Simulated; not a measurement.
Space group P4_2/mnm (No. 136). a = 4.482 Å, b = 4.482 Å, c = 3.026 Å, α = 90.00°, β = 90.00°, γ = 90.00°
```csv
atom,site,symmetry,x,y,z
V,2b,m.mm,0.0000,0.0000,0.5000
O,4g,m.2m,0.2990,0.2990,0.5000
```

Equation of state of this VO2 structure (not necessarily the ground state), with shape and atoms relaxed at each volume where symmetry leaves them free. Method: DFT PBE+U, scalar-relativistic, plane waves, PAW.

Plane waves to 420 eV, a k mesh through Γ of 6×6×10 on the computed 6-atom cell and Gaussian smearing (0.02 eV); U_eff V 3.25 eV on the d shells (Löwdin-orthogonalised atomic orbitals); collinear spin.

| V (Å³/atom) | E − E(largest V) (meV/atom) | P (GPa) | gap on mesh (eV) |
| --- | --- | --- | --- |
| 8.915 | 71.90 | 39.56 | 0.97 |
| 9.218 | 8.93 | 27.16 | 1.01 |
| 9.522 | -32.30 | 16.61 | 1.04 |
| 9.826 | -55.05 | 7.63 | 0.96 |
| 10.130 | -62.09 | 0.00 | 0.88 |
| 10.434 | -55.78 | -6.50 | 0.80 |
| 10.738 | -38.12 | -11.99 | 0.71 |
| 11.143 | 0.00 | -17.94 | 0.61 |

Problem. Fit a third-order Birch–Murnaghan equation to E(V).

Solution. V0 = 10.13 Å³/atom, B0 = 233 GPa, B0' = 4.4.

The state reached may not be the lowest one. Moments started parallel, and an antiferromagnetic order may lie lower.

Wall time of the runs with 6 atoms in the input, where recorded: PBE+U cell relaxation, 55 s on one thread of Intel Xeon 6975P-C (Granite Rapids); PBE+U fixed-volume relaxation (7 runs), 67 to 91 s each on 2 threads of Arm Neoverse V1. The times give a sense of scale, and aren't a controlled comparison. The hosts were shared, and the program was a development build.
